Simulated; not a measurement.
# ZrSiTe: LAPW beside PAW, part 2 of 2

Aim: solve ZrSiTe at one geometry with all-electron LAPW, frozen-core PAW and all-electron PAW on datasets made for the crystal, and see where they agree.

DFT PBE; a database cell (COD). «Crystal datasets» are all-electron PAW datasets made for this crystal. Earlier steps stand in the parts before.

### Step 3. Frozen-core PAW

Input file input.yaml:

```yaml
crystal:
  lattice:
    - [3.6974, 0.0, 0.0]
    - [0.0, 3.6974, 0.0]
    - [0.0, 0.0, 9.508]
  atoms:
    - { symbol: Zr, position: [0.5, 0.0, 0.7238] }
    - { symbol: Zr, position: [0.0, 0.5, 0.2762] }
    - { symbol: Si, position: [0.0, 0.0, 0.5] }
    - { symbol: Si, position: [0.5, 0.5, 0.5] }
    - { symbol: Te, position: [0.5, 0.0, 0.1399] }
    - { symbol: Te, position: [0.0, 0.5, 0.8601] }
kpoints:
  mp_grid: { grid: [9, 9, 4] }
  band_path:
    path:
      - [0.0, 0.0, 0.0]
      - [0.0, 0.5, 0.0]
      - [0.5, 0.5, 0.0]
      - [0.0, 0.0, 0.0]
      - [0.0, 0.0, 0.5]
      - [0.0, 0.5, 0.5]
      - [0.5, 0.5, 0.5]
      - [0.0, 0.0, 0.5]
      - [0.0, 0.5, 0.0]
    npoints: 8
scf:
  occupations: { method: fermi_dirac, width: 0.08 }
hamiltonian:
  xc: pbe
  pseudopotentials: { kind: paw }
output:
  forces: true
  stress: true
  eigenvalues: true
  efg: { contact_densities: true }
  populations: true
  bader: true
  dos: { projected: true, de: 0.2, e_range: [-14, 8] }
```

What it wrote:

```text
Zr, Te: output.efg is read without spin–orbit coupling, which moves field gradients at and beside such atoms by some per cent and up to a factor of two; PAW files take it under magnetization.noncollinear and magnetization.spin_orbit
Engine: dft
Pseudopotentials: kind: paw
Pseudopotential: Zr, paw, valence charge 12, recommended cutoff 420 eV (normal)
Pseudopotential: Si, paw, valence charge 4, recommended cutoff 420 eV (normal)
Pseudopotential: Te, paw, valence charge 16, recommended cutoff 420 eV (normal)
Functional definition: PBE
  parameter kappa = 0.804
  parameter beta = 0.06672455060314922
  exchange = pbe_x(kappa = kappa, mu = beta*pi^2/3)
  correlation = pbe_c(beta = beta)
Crystal: 6 atoms, lattice volume = 129.982 Å³
Basis set: ecut = 420 eV, 2511 PW (Γ), exchange–correlation on 50×50×128 points (8 copies of the dense FFT grid, shifted against one another)
Bands: 39, of which v1, the nominal top of the filled ones, is band 32 counted from 1 (31 counted from 0)
Symmetry: 16 space group operations
Space group: P4/nmm (ITA 129), of the structure as read, at distance tolerance 5.1e-5 Å
k-points: 45 of 324
Non-local potential: Zr, projectors of the file, l = 0: 3, l = 1: 2, l = 2: 2, l = 3: 2
Non-local potential: Si, projectors of the file, l = 0: 2, l = 1: 2, l = 2: 2
Non-local potential: Te, projectors of the file, l = 0: 2, l = 1: 2, l = 2: 2, l = 3: 2
PAW form: soft (Blöchl's): semilocal exchange-correlation on the pseudo side does not see the compensation charge
PAW one-centre angular grid: Zr, 590 points (default); XC on 64 Gauss nodes
PAW one-centre angular grid: Si, 110 points (default); XC on 64 Gauss nodes
PAW one-centre angular grid: Te, 590 points (default); XC on 64 Gauss nodes
Initial density: superposition of atomic densities (neutral atoms: chi_scale 0, normalization atom), corrected by the library's trained network
Initial wavefunctions: pseudopotential atomic-orbital guess
Functional: x = pbe(κ = 0.804, μ = 0.2195149727645171), c = pbe(β = 0.06672455060314922)
SCF iter   1: F=—  HF=-23604.064498 eV  |F-HF|=—  |Δ(HF+E_count)|=         —  Δρ=3.18e-3  dr2=2.10e-2  ethr=1.77e-3  ⟨swp⟩=7.0  Hψ=7757  notcnv=0
preconditioner: auto → Kerker (q_TF=auto, 2.424 Å⁻¹)  [metal: Δε(μ)=0.080 eV  Ē_g=6.821 eV  σ=0.080 eV  W_gap=0.24  n_scr=30 (ndim 8)  ℏωp=17.2 eV  f_vac=0.000  D(μ)=1.09/eV (n_scr^D=2)]
SCF iter   2: F=—  HF=-23604.066255 eV  |F-HF|=—  |Δ(HF+E_count)|=   1.76e-3  Δρ=1.86e-3  dr2=7.69e-3  ethr=3.29e-5  ⟨swp⟩=1.7  Hψ=2181  notcnv=0
SCF iter   3: F=—  HF=-23604.067861 eV  |F-HF|=—  |Δ(HF+E_count)|=   1.61e-3  Δρ=3.81e-4  dr2=1.22e-3  ethr=1.20e-5  ⟨swp⟩=2.2  Hψ=2208  notcnv=0
SCF iter   4: F=—  HF=-23604.067712 eV  |F-HF|=—  |Δ(HF+E_count)|=   1.49e-4  Δρ=2.22e-4  dr2=2.42e-4  ethr=1.90e-6  ⟨swp⟩=1.7  Hψ=1866  notcnv=0
SCF iter   5: F=—  HF=-23604.067698 eV  |F-HF|=—  |Δ(HF+E_count)|=   1.47e-5  Δρ=7.81e-5  dr2=7.62e-6  ethr=3.79e-7  ⟨swp⟩=2.0  Hψ=2202  notcnv=0
SCF iter   6: F=—  HF=-23604.067692 eV  |F-HF|=—  |Δ(HF+E_count)|=   5.86e-6  Δρ=1.54e-5  dr2=1.52e-6  ethr=1.19e-8  ⟨swp⟩=2.0  Hψ=3106  notcnv=0
SCF iter   7: F=-23604.067692 eV  HF=-23604.067692 eV  |F-HF|=2.78e-8  |Δ(HF+E_count)|=   7.68e-8  Δρ=5.17e-6  dr2=7.91e-8  ethr=1.56e-10  ⟨swp⟩=6.6  Hψ=8446  notcnv=0
SCF 1 converged in 7 iterations: F = -23604.067692 eV  dr2 = 7.91e-8
NSCF: frozen V_eff on 65 k-points
SCF converged after 7 iterations
Free energy (F): -23604.067692 eV
Harris-Foulkes:  -23604.067692 eV  (|F-HF|=2.78e-8)
Internal energy: -23604.043247 eV  (E = F + TS)
E sigma→0 (E₀):  -23604.055469 eV
Entropy (-TS):   -0.024445 eV (-4.074 meV/atom)
Fermi energy:    12.189094 eV
--- Per-component energies (eV) ---
  E_band       = -605.251000
  E_kinetic    = 1113.134028
  E_local      = -4091.157674  (includes V_loc(G=0)·N_el)
  E_nonlocal   = -409.851442
  E_hartree    = 2199.406360
  E_xc         = -686.485928
  E_vxc        = -689.569413  (∫ρ·V_xc dr)
  E_paw        = -16258.792954  (= ΣΔE_a)
  E_vpaw       = -926.627054  (= ΣTr[D̂ρ^β])
  E_aug_tail   = -0.000318  (compensation charges beyond the density's cutoff)
  E_ewald      = -5470.295319
  E_smearing   = -0.024445  (= −TS)
  E_closure    = 0.000000  (closes the sum)
  Σ components = -23604.067692   (vs F -23604.067692, Δ=0.00e0)
--- Forces (eV/Å), atoms counted from 1 ---
  atom   1  Zr    -0.00000000     0.00000000    -0.11049544
  atom   2  Zr    -0.00000000     0.00000000     0.11049544
  atom   3  Si     0.00000000     0.00000000    -0.00000000
  atom   4  Si     0.00000000     0.00000000     0.00000000
  atom   5  Te     0.00000000     0.00000000    -0.04599179
  atom   6  Te     0.00000000     0.00000000     0.04599179
  max |Σ_I F_I| component: 6.94e-18 eV/Å
--- Stress (GPa, compression-positive) ---
        1.412081       0.000000       0.000000
        0.000000       1.412081       0.000000
        0.000000       0.000000       1.460571
  P = ⅓ Tr σ = 1.4282 GPa (14.282 kbar)
--- PAW observables at the nuclei: V_zz in 10²¹ V/m², potentials from the cell's mean, atoms counted from 1 ---
  atom   1  Zr V_zz =    +2.026677   η = 0.0000   by run symmetry: allowed
            electrostatic potential = -5926.332876 V   contact ρ = 490512.605883 e/Å³
  atom   2  Zr V_zz =    +2.026677   η = 0.0000   by run symmetry: allowed
            electrostatic potential = -5926.332876 V   contact ρ = 490512.605883 e/Å³
  atom   3  Si V_zz =    -5.827652   η = 0.0000   by run symmetry: allowed
            electrostatic potential = -1364.961065 V   contact ρ = 12812.120585 e/Å³
  atom   4  Si V_zz =    -5.827652   η = 0.0000   by run symmetry: allowed
            electrostatic potential = -1364.961065 V   contact ρ = 12812.120585 e/Å³
  atom   5  Te V_zz =    +1.852325   η = 0.0000   by run symmetry: allowed
            electrostatic potential = -8651.252976 V   contact ρ = 1468721.699624 e/Å³
  atom   6  Te V_zz =    +1.852325   η = 0.0000   by run symmetry: allowed
            electrostatic potential = -8651.252976 V   contact ρ = 1468721.699624 e/Å³
--- Band table (eV; the first three rows and the last of 45) ---
  k-point 0: bands = ["-36.8028", "-36.8025", "-24.5568", "-24.5543", "-24.5491", "-24.5471", "-24.5418", "-24.5418", "-24.5367", "-24.5357", "-24.5357", "-24.5344", "-14.9337", "-14.9165", "-14.8007", "-14.8007", "-14.7993", "-14.7993", "-0.4773", "0.5924", "1.4779", "7.4703", "7.9616", "9.1998", "9.6674", "9.6674", "10.4161", "10.7582", "10.7582", "11.1558", "11.1892", "11.1892", "13.2315", "13.3659", "14.0298", "14.1465", "14.3520", "14.3520", "14.6056"]
  k-point 1: bands = ["-36.8028", "-36.8025", "-24.5568", "-24.5543", "-24.5492", "-24.5471", "-24.5418", "-24.5418", "-24.5367", "-24.5357", "-24.5357", "-24.5344", "-14.9328", "-14.9174", "-14.8006", "-14.8006", "-14.7994", "-14.7994", "-0.4309", "0.4434", "1.6121", "6.9271", "8.7891", "9.2044", "9.7040", "9.7040", "10.4003", "10.5625", "10.5625", "10.8324", "11.3928", "11.3928", "13.2460", "13.2853", "14.0321", "14.1424", "14.1440", "14.2549", "14.2549"]
  k-point 2: bands = ["-36.8028", "-36.8025", "-24.5568", "-24.5543", "-24.5491", "-24.5471", "-24.5418", "-24.5418", "-24.5367", "-24.5357", "-24.5357", "-24.5344", "-14.9318", "-14.9185", "-14.8005", "-14.8005", "-14.7995", "-14.7995", "-0.3730", "0.3053", "1.7250", "6.6527", "9.2091", "9.7489", "9.7489", "9.8695", "9.9541", "10.3846", "10.4195", "10.4195", "11.5387", "11.5387", "13.3322", "13.3416", "13.6573", "14.0344", "14.1415", "14.1583", "14.1583"]
  k-point 44: bands = ["-36.7869", "-36.7868", "-24.5614", "-24.5614", "-24.5460", "-24.5457", "-24.5379", "-24.5379", "-24.5307", "-24.5306", "-24.5289", "-24.5288", "-14.9284", "-14.9274", "-14.9256", "-14.9244", "-14.8802", "-14.8796", "1.4513", "1.5003", "4.8752", "5.3690", "6.8223", "7.3905", "7.4367", "7.5688", "8.4451", "8.5027", "9.7142", "9.7713", "10.4318", "10.5807", "13.2285", "13.2721", "15.2034", "15.2384", "15.5622", "15.8993", "16.2522"]
--- Löwdin populations: 6 sites ---
  site symbol       q [e]
     0     Zr     11.7052
     1     Zr     11.7052
     2     Si      4.1032
     3     Si      4.1032
     4     Te     16.0431
     5     Te     16.0431
  spilling = 0.004642 (of n_electrons = 64.000000)
--- Bader charges: 6 sites ---
  site symbol  charge [e]  shift [e]
     0     Zr      1.4502     0.0001
     1     Zr      1.4502     0.0001
     2     Si     -0.6006     0.0000
     3     Si     -0.6006     0.0000
     4     Te     -0.8496     0.0001
     5     Te     -0.8495     0.0001
  estimated error of the sums over rays = 6.1e-4 e
```

Run time: 20 s. Hardware: 2 threads, shared host.

Read from it: pressure 1.43 GPa; no gap; largest force 0.110 eV/Å; Vzz Zr1 2.03 (η = 0.00), Si3 -5.83 (η = 0.00), Te5 1.85 (η = 0.00) (10²¹ V/m²).

```tsv
atom	Bader charge (e)	basin volume (Å³)
Zr1	+1.45	14.89
Si3	-0.60	18.92
Te5	-0.85	31.18
```

### Step 4. All-electron PAW on datasets made for the crystal

input.yaml: that of step 3 with these lines changed.

```diff
@@ -30,3 +30,3 @@
   xc: pbe
-  pseudopotentials: { kind: paw }
+  pseudopotentials: { kind: all_electron, datasets: crystal }
 output:
@@ -36,4 +36 @@
   efg: { contact_densities: true }
-  populations: true
-  bader: true
-  dos: { projected: true, de: 0.2, e_range: [-14, 8] }
```

What it wrote:

```text
hamiltonian.pseudopotentials.datasets: crystal makes datasets for this crystal and solves the spheres of its atoms anew in each pass: cutoff 240.0 eV, the density's 960.0 eV; for an error of 0.50 meV an atom under PBE, 3.0 meV for the cell; an energy difference from a run of another recipe may be off by several times the error for the cell, under r2SCAN by more, where some 0.1 meV an atom stays at smaller errors; Si in spheres of 1.307 Å, 4 of its electrons in bands; Zr in spheres of 1.376 Å, 12 of its electrons in bands; Te in spheres of 1.376 Å, 16 of its electrons in bands
Zr, Te: output.efg is read without spin–orbit coupling, which moves field gradients at and beside such atoms by some per cent and up to a factor of two; PAW files take it under magnetization.noncollinear and magnetization.spin_orbit
[... 2 set-up lines as earlier in the session ...]
Pseudopotential: Zr, paw, valence charge 12, recommended cutoff 240 eV (normal), Koelling and Harmon's equation, gaussian nucleus
Pseudopotential: Si, paw, valence charge 4, recommended cutoff 240 eV (normal), Koelling and Harmon's equation, gaussian nucleus
Pseudopotential: Te, paw, valence charge 16, recommended cutoff 240 eV (normal), Koelling and Harmon's equation, gaussian nucleus
[... 5 set-up lines as earlier in the session ...]
Crystal: 6 atoms, lattice volume = 129.982 Å³
Basis set: ecut = 240 eV, 1109 PW (Γ), exchange–correlation on 40×40×100 points (8 copies of the dense FFT grid, shifted against one another)
Bands: 39, of which v1, the nominal top of the filled ones, is band 32 counted from 1 (31 counted from 0)
[... 2 set-up lines as earlier in the session ...]
k-points: 45 of 324
Non-local potential: Zr, projectors of the file, l = 0: 2, l = 1: 2, l = 2: 2
Non-local potential: Si, projectors of the file, l = 0: 1, l = 1: 1
Non-local potential: Te, projectors of the file, l = 0: 1, l = 1: 1, l = 2: 2
[... 1 set-up line as earlier in the session ...]
PAW one-centre angular grid: Zr, 590 points (default); XC on its mesh's 1891 points in the sphere
PAW one-centre angular grid: Si, 110 points (default); XC on its mesh's 1985 points in the sphere
PAW one-centre angular grid: Te, 590 points (default); XC on its mesh's 1857 points in the sphere
Initial density: superposition of atomic densities (neutral atoms: chi_scale 0, normalization atom)
[... 2 set-up lines as earlier in the session ...]
iter 1 solved again at ethr=9.72e-3 eV; its pass at ethr=1.00e-1 eV (dr2=6.22e0 eV) is discarded
SCF iter   1: F=—  HF=-581413.221770 eV  |F-HF|=—  |Δ(HF+E_count)|=         —  Δρ=3.00e-2  dr2=7.42e0  ethr=9.72e-3  ⟨swp⟩=3.0  Hψ=8593  notcnv=0
preconditioner: auto → Kerker (q_TF=auto, 2.424 Å⁻¹)  [metal: Δε(μ)=0.054 eV  Ē_g=6.878 eV  σ=0.080 eV  W_gap=0.16  n_scr=30 (ndim 8)  ℏωp=17.2 eV  f_vac=0.001  D(μ)=1.39/eV (n_scr^D=4)]
SCF iter   2: F=—  HF=-581412.797155 eV  |F-HF|=—  |Δ(HF+E_count)|=   4.25e-1  Δρ=2.00e-2  dr2=3.93e0  ethr=9.72e-3  ⟨swp⟩=2.1  Hψ=3513  notcnv=0
SCF iter   3: F=—  HF=-581412.395384 eV  |F-HF|=—  |Δ(HF+E_count)|=   4.02e-1  Δρ=6.03e-3  dr2=3.97e-1  ethr=6.14e-3  ⟨swp⟩=3.5  Hψ=3980  notcnv=0  defer=3
iter 4 solved again at ethr=4.22e-5 eV; its pass at ethr=6.21e-4 eV (dr2=2.70e-2 eV) is discarded
SCF iter   4: F=—  HF=-581412.357476 eV  |F-HF|=—  |Δ(HF+E_count)|=   3.79e-2  Δρ=3.06e-3  dr2=2.62e-2  ethr=4.22e-5  ⟨swp⟩=3.0  Hψ=7851  notcnv=0  defer=8
SCF iter   5: F=—  HF=-581412.355679 eV  |F-HF|=—  |Δ(HF+E_count)|=   1.80e-3  Δρ=1.26e-3  dr2=4.89e-3  ethr=4.10e-5  ⟨swp⟩=3.2  Hψ=3488  notcnv=0  defer=7
SCF iter   6: F=—  HF=-581412.354984 eV  |F-HF|=—  |Δ(HF+E_count)|=   6.95e-4  Δρ=5.00e-4  dr2=5.89e-4  ethr=7.65e-6  ⟨swp⟩=3.7  Hψ=3684  notcnv=0  defer=1
SCF iter   7: F=—  HF=-581412.354976 eV  |F-HF|=—  |Δ(HF+E_count)|=   7.41e-6  Δρ=2.48e-4  dr2=2.20e-4  ethr=9.20e-7  ⟨swp⟩=3.2  Hψ=3923  notcnv=0  defer=5
SCF iter   8: F=—  HF=-581412.354965 eV  |F-HF|=—  |Δ(HF+E_count)|=   1.17e-5  Δρ=1.26e-4  dr2=6.09e-5  ethr=3.44e-7  ⟨swp⟩=2.9  Hψ=3288  notcnv=0  defer=6
SCF iter   9: F=—  HF=-581412.354962 eV  |F-HF|=—  |Δ(HF+E_count)|=   2.67e-6  Δρ=2.82e-5  dr2=2.17e-6  ethr=9.51e-8  ⟨swp⟩=3.2  Hψ=3777  notcnv=0  defer=2
SCF iter  10: F=—  HF=-581412.354962 eV  |F-HF|=—  |Δ(HF+E_count)|=   6.43e-8  Δρ=1.66e-5  dr2=6.84e-7  ethr=3.39e-9  ⟨swp⟩=4.0  Hψ=4143  notcnv=0
SCF iter  11: F=—  HF=-581412.354962 eV  |F-HF|=—  |Δ(HF+E_count)|=   4.81e-8  Δρ=6.54e-6  dr2=1.17e-7  ethr=1.07e-9  ⟨swp⟩=3.0  Hψ=3306  notcnv=0  defer=1
SCF iter  12: F=-581412.354962 eV  HF=-581412.354962 eV  |F-HF|=4.66e-10  |Δ(HF+E_count)|=   9.20e-9  Δρ=1.01e-6  dr2=2.23e-9  ethr=1.82e-10  ⟨swp⟩=3.4  Hψ=3658  notcnv=0
SCF 1 converged in 12 iterations: F = -581412.354968 eV  dr2 = 2.23e-9
  Residual-converged pass: ⟨swp⟩=3.9  Hψ=3807  notcnv=0  max |occ|·‖R‖ = 6.5e-6 eV (tolerance 6.7e-6 eV)  dr2=2.09e-9  dr2_onsite=7.60e-10  max |Δocc| = 5.2e-9
NSCF: frozen V_eff on 65 k-points
SCF converged after 12 iterations
Free energy (F): -581412.354968 eV
Harris-Foulkes:  -581412.354968 eV  (|F-HF|=4.66e-10)
Internal energy: -581412.330535 eV  (E = F + TS)
E sigma→0 (E₀):  -581412.342752 eV
Entropy (-TS):   -0.024433 eV (-4.072 meV/atom)
Past the cutoff: the bands carry plane waves up to 1.75 times it, of which those up to 1.5 times it add -0.000273 eV an atom, each by itself; the spheres take 0.000300 eV an atom off the energy for waves past 1.75 times it
By the cutoff:   a pressure is off by up to 0.007 GPa (1.2 times the spheres' own share and the shells' term, over an atom's volume, and 0.004 GPa: a bound that held against runs at twice the plane waves)
Past the cutoffs: a stress includes 0.0014 GPa for waves and charges beyond them, in addition to the slope of what the spheres take
In the spheres:  the bands' charges fall short by 8.9e-7 e at most (sound up to 1e-3)
Fermi energy:    14.249923 eV
--- Per-component energies (eV) ---
  The terms above E_closure are by the made datasets' own strengths, without shells solved beside the bands.
--- Forces (eV/Å), atoms counted from 1 ---
  atom   1  Zr     0.00000000     0.00000000    -0.11151075
  atom   2  Zr     0.00000000     0.00000000     0.11151075
  atom   3  Si     0.00000000     0.00000000    -0.00000000
  atom   4  Si     0.00000000     0.00000000    -0.00000000
  atom   5  Te     0.00000000     0.00000000    -0.04745868
  atom   6  Te     0.00000000     0.00000000     0.04745868
  max |Σ_I F_I| component: 0.00e0 eV/Å
--- Stress (GPa, compression-positive) ---
        1.426521       0.000000       0.000000
        0.000000       1.426521       0.000000
        0.000000       0.000000       1.475606
  P = ⅓ Tr σ = 1.4429 GPa (14.429 kbar)
--- PAW observables at the nuclei: V_zz in 10²¹ V/m², potentials from the cell's mean, atoms counted from 1 ---
  atom   1  Zr V_zz =    +2.009532   η = 0.0000   by run symmetry: allowed
            electrostatic potential = -5926.344666 V   contact ρ = 490579.417446 e/Å³
  atom   2  Zr V_zz =    +2.009532   η = 0.0000   by run symmetry: allowed
            electrostatic potential = -5926.344666 V   contact ρ = 490579.417446 e/Å³
  atom   3  Si V_zz =    -5.847995   η = 0.0000   by run symmetry: allowed
            electrostatic potential = -1364.803611 V   contact ρ = 12821.102169 e/Å³
  atom   4  Si V_zz =    -5.847995   η = 0.0000   by run symmetry: allowed
            electrostatic potential = -1364.803611 V   contact ρ = 12821.102169 e/Å³
  atom   5  Te V_zz =    +2.038796   η = 0.0000   by run symmetry: allowed
            electrostatic potential = -8651.207941 V   contact ρ = 1468562.883079 e/Å³
  atom   6  Te V_zz =    +2.038796   η = 0.0000   by run symmetry: allowed
            electrostatic potential = -8651.207941 V   contact ρ = 1468562.883079 e/Å³
--- Band table (eV; the first three rows and the last of 45) ---
  k-point 0: bands = ["-34.7424", "-34.7421", "-22.4977", "-22.4952", "-22.4899", "-22.4878", "-22.4829", "-22.4829", "-22.4779", "-22.4768", "-22.4768", "-22.4755", "-12.8737", "-12.8564", "-12.7409", "-12.7409", "-12.7396", "-12.7396", "1.5835", "2.6535", "3.5382", "9.5315", "10.0217", "11.2595", "11.7282", "11.7282", "12.4764", "12.8188", "12.8188", "13.2165", "13.2501", "13.2501", "15.2904", "15.4265", "16.0907"]
  k-point 1: bands = ["-34.7424", "-34.7421", "-22.4977", "-22.4952", "-22.4899", "-22.4878", "-22.4829", "-22.4829", "-22.4779", "-22.4768", "-22.4768", "-22.4755", "-12.8728", "-12.8574", "-12.7408", "-12.7408", "-12.7396", "-12.7396", "1.6299", "2.5043", "3.6725", "8.9880", "10.8495", "11.2641", "11.7647", "11.7647", "12.4606", "12.6232", "12.6232", "12.8929", "13.4535", "13.4535", "15.3071", "15.3442", "16.0930"]
  k-point 2: bands = ["-34.7424", "-34.7421", "-22.4977", "-22.4952", "-22.4899", "-22.4878", "-22.4829", "-22.4829", "-22.4779", "-22.4768", "-22.4768", "-22.4755", "-12.8718", "-12.8584", "-12.7408", "-12.7408", "-12.7397", "-12.7397", "1.6879", "2.3662", "3.7853", "8.7136", "11.2688", "11.8095", "11.8095", "11.9305", "12.0139", "12.4450", "12.4803", "12.4803", "13.5993", "13.5993", "15.3944", "15.4005", "15.7178"]
  k-point 44: bands = ["-34.7264", "-34.7264", "-22.5023", "-22.5023", "-22.4871", "-22.4868", "-22.4790", "-22.4790", "-22.4714", "-22.4713", "-22.4700", "-22.4699", "-12.8686", "-12.8676", "-12.8658", "-12.8646", "-12.8201", "-12.8196", "3.5126", "3.5616", "6.9352", "7.4288", "8.8832", "9.4517", "9.4973", "9.6298", "10.5061", "10.5637", "11.7749", "11.8321", "12.4913", "12.6400", "15.2893", "15.3330", "17.2645"]
```

Wall time 20 s (2 threads, shared host).

In short: pressure 1.44 GPa; no gap; largest force 0.112 eV/Å; Vzz Zr1 2.01 (η = 0.00), Si3 -5.85 (η = 0.00), Te5 2.04 (η = 0.00) (10²¹ V/m²).

```tsv
atom	contact density (e/Å³)
Zr1	490579.4
Si3	12821.1
Te5	1468563
```

### Step 5. Side by side

| method | pressure (GPa) | largest force (eV/Å) | Vzz Zr1 (10²¹ V/m²) | Vzz Si3 (10²¹ V/m²) | Vzz Te5 (10²¹ V/m²) | SCF cycles, all passes |
| --- | --- | --- | --- | --- | --- | --- |
| LAPW | 1.44 | 0.111 | – | – | – | 12 |
| PAW | 1.43 | 0.110 | 2.03 | -5.83 | 1.85 | 7 |
| crystal datasets | 1.44 | 0.112 | 2.01 | -5.85 | 2.04 | 12 |

### Step 6. What came out

This closing draws on all 2 parts.

| quantity | value |
| --- | --- |
| pressure | LAPW 1.44, PAW 1.43, crystal datasets 1.44 GPa |
| gap (LAPW) | none |
| largest force | LAPW 0.111, PAW 0.110, crystal datasets 0.112 eV/Å |
| Bader charges (PAW) | Zr1 +1.45, Si3 -0.60, Te5 -0.85 e |

The pressure of 1.4 GPa pushes the cell to expand, with the atoms held in place. There is no gap at this level: the crystal is a metal or semimetal here, or the functional closes a real gap. Spin-orbit coupling is left out of this run, though the cell holds Te; it can open or close small gaps. Within 0.3 eV of the Fermi level the largest projected share is Zr 4d (54 %). The projection holds only the free atom's occupied shells (Zr 5s, Zr 4d, Si 3s, Si 3p, Te 5s, Te 5p in this range). The field gradient at Si3, the largest by crystal datasets, is -5.83 by PAW and -5.85 by crystal datasets (10²¹ V/m²), within 5 %. Spin–orbit coupling is left out, which moves gradients at and beside heavy atoms by some per cent and at worst by a factor of two. PAW lies -0.01 GPa from LAPW in pressure. The forces differ by at most 1 meV/Å in a component, on a largest force of 0.111 eV/Å. LAPW took about 2.4 times as long as PAW (46 s against 20 s, on a shared host and with the outputs that each input asks for).
